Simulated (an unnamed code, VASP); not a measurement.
## Two plane-wave programs on ZrO2

File INCAR:

```
SYSTEM = ZrO2
PREC = Accurate ; ENCUT = 520
EDIFF = 1E-8 ; ISMEAR = 0
SIGMA = 0.15 ; LREAL = .False.
LASPH = .True. ; NELM = 100
ALGO = Normal ; ISIF = 2
LWAVE = .False. ; LCHARG = .False.
GGA = PE ; LEFG = .True.
NBANDS = 60
```

KPOINTS

```
Automatic mesh
0
Gamma
  3 6 4
  0 0 0
```

Contents of POSCAR:

```
ZrO2
1.0
    7.6660921300      0.0000000000      0.0000000000
    0.0000000000      3.4477888500      0.0000000000
    0.0000000000      0.0000000000      5.4258403800
Zr O
4 8
Direct
    0.8304323000      0.2500000000      0.1439540100
    0.3304323000      0.2500000000      0.3560459900
    0.6695677000      0.7500000000      0.6439540100
    0.1695677000      0.7500000000      0.8560459900
    0.1099802300      0.2500000000      0.1084457500
    0.3566363300      0.7500000000      0.1309491600
    0.8566363300      0.7500000000      0.3690508400
    0.6099802300      0.2500000000      0.3915542500
    0.3900197700      0.7500000000      0.6084457500
    0.1433636700      0.2500000000      0.6309491600
    0.6433636700      0.2500000000      0.8690508400
    0.8900197700      0.7500000000      0.8915542500
```

Input for the unnamed code:

```yaml
crystal:
  lattice:
    - [7.66609213, 0.0, 0.0]
    - [0.0, 3.44778885, 0.0]
    - [0.0, 0.0, 5.42584038]
  atoms:
    - { symbol: Zr, position: [0.8304323, 0.25, 0.14395401] }
    - { symbol: Zr, position: [0.3304323, 0.25, 0.35604599] }
    - { symbol: Zr, position: [0.6695677, 0.75, 0.64395401] }
    - { symbol: Zr, position: [0.1695677, 0.75, 0.85604599] }
    - { symbol: O, position: [0.10998023, 0.25, 0.10844575] }
    - { symbol: O, position: [0.35663633, 0.75, 0.13094916] }
    - { symbol: O, position: [0.85663633, 0.75, 0.36905084] }
    - { symbol: O, position: [0.60998023, 0.25, 0.39155425] }
    - { symbol: O, position: [0.39001977, 0.75, 0.60844575] }
    - { symbol: O, position: [0.14336367, 0.25, 0.63094916] }
    - { symbol: O, position: [0.64336367, 0.25, 0.86905084] }
    - { symbol: O, position: [0.89001977, 0.75, 0.89155425] }
kpoints:
  mp_grid: { grid: [3, 6, 4] }
scf:
  occupations: { method: gaussian, width: 0.15 }
hamiltonian:
  xc: pbe
  pseudopotentials: { kind: paw }
output:
  forces: true
  stress: true
  populations: true
  efg:
    quadrupole_moments_barn: { Zr: -0.176, O: -0.02558 }
    contact_densities: true
```

Measurements of this composition are mostly on another form, of space group No. 14.

Alike in both runs: task electric field gradients; functional PBE; k mesh 3 × 6 × 4; occupations gaussian, width 0.15 eV; no spin polarisation.

|  | VASP | unnamed code |
| --- | --- | --- |
| version | VASP 6.6.1 | unnamed code |
| potentials or method | VASP PAW PBE potentials, release 64 (Zr_sv, O) | plane-wave PAW, scalar-relativistic |
| plane-wave cutoff (eV) | 520 | 420 |
| valence electrons in the cell | 96 | 96 |

The unnamed code gave:

* gap on the k mesh at the Fermi level (eV): 4.18
* pressure (GPa): 3.3
* largest component of the traceless stress (GPa): 0.23
* rms of the force components (eV/Å): 0.034
* Vzz of the field gradient on the site that differs most (V/Å²): -14.7

Question: What did VASP give for the same quantities?

Answer: gap on the k mesh at the Fermi level (eV): 4.17; pressure (GPa): 3.7; largest component of the traceless stress (GPa): 0.19; rms of the force components (eV/Å): 0.036; Vzz of the field gradient on the site that differs most (V/Å²): -13.5.

Atom by atom the forces differ by 0.008 eV/Å (rms over components). With one functional, cell and mesh, what is left measures potentials, basis and numerics. The unnamed code warned: «gradients_without_spin_orbit».

Caveats: an odd mesh through Γ misses points on the zone boundary, where band edges often lie. As with any semilocal functional, this PBE gap is likely too small.

How long it took:

|  | unnamed code | VASP |
| --- | --- | --- |
| wall time | 16 s | not given |
| run on | 1 thread | 1 core |
| processor | Intel Xeon Platinum 8488C (Sapphire Rapids) | Intel Xeon Platinum 8259CL (Skylake/Cascade Lake) |
| launch command | `dft run input.yaml --threads 1 --pin off --max-ram 2560MiB --backend cpu --events-out ev --progress --plain --runs-dir out` | `mpirun -np 1 vasp_std > vasp.out` |

Each time is that of a single run on a host shared with other jobs, which can slow it. A run may also have computed things that aren't shown. The unnamed code was a development build.
